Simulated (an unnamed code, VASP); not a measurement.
# GaP: VASP beside the unnamed code

File INCAR:

```
PREC = Accurate
ENCUT = 520
EDIFF = 1E-6
ISMEAR = 0
SIGMA = 0.05
LREAL = F
LASPH = T
NELM = 100
ALGO = Normal
ISIF = 2
LWAVE = F
LCHARG = T
GGA = PE
LELF = T
LVHAR = T
NBANDS = 26
```

KPOINTS

```
regular mesh
0
Gamma
  9 9 4
```

The input POSCAR:

```
GaP
1.0
    3.8811120725      0.0000000000      0.0000000000
   -1.9405560363      3.3611416497      0.0000000000
    0.0000000000      0.0000000000      6.3936801415
Ga P
2 2
Direct
    0.6666666667      0.3333333333      0.5116806310
    0.3333333333      0.6666666667      1.0116806310
    0.6666666667      0.3333333333      0.8740497024
    0.3333333333      0.6666666667      0.3740497024
```

Input for the unnamed code:

```yaml
crystal:
  lattice:
    - [3.8811120725, 0.0, 0.0]
    - [-1.9405560363, 3.3611416497, 0.0]
    - [0.0, 0.0, 6.3936801415]
  atoms:
    - { symbol: Ga, position: [0.6666666667, 0.3333333333, 0.511680631] }
    - { symbol: Ga, position: [0.3333333333, 0.6666666667, 1.011680631] }
    - { symbol: P, position: [0.6666666667, 0.3333333333, 0.8740497024] }
    - { symbol: P, position: [0.3333333333, 0.6666666667, 0.3740497024] }
basis:
  ecutwfc: 420
kpoints:
  mp_grid: { grid: [9, 9, 4] }
hamiltonian:
  xc: pbe
scf:
  occupations: { method: gaussian, width: 0.05 }
output:
  forces: true
  stress: true
  eigenvalues: true
```

Change from the starting cell: all Ga atoms moved +0.075 Å, as atom 1 along Cartesian [0 0 1].

Alike in both runs: task single point; functional PBE; k mesh 9 × 9 × 4; occupations gaussian, width 0.05 eV; no spin polarisation.

```csv
,VASP,unnamed code
version,VASP 6.6.1,unnamed code
potentials or method,"VASP PAW PBE potentials, release 64 (Ga_d, P)","scalar-relativistic, plane waves, PAW"
plane-wave cutoff (eV),520,420
valence electrons in the cell,36,36
```

|  | VASP | unnamed code | unnamed code less VASP |
| --- | --- | --- | --- |
| gap on the k mesh at the Fermi level (eV) | 1.34 | 1.34 | +0.002 |
| least direct gap on the mesh (eV) | 1.34 | 1.34 | +0.002 |
| pressure (GPa) | 0.1 | 0.1 | +0.02 |
| largest component of the traceless stress (GPa) | 2.43 | 2.47 | +0.039 |
| rms of the force components (eV/Å) | 0.449 | 0.452 | +0.0029 |

Atom by atom the forces differ by 0.003 eV/Å (rms over components).

Caveats: an odd mesh through Γ misses points on the zone boundary, where band edges often lie.
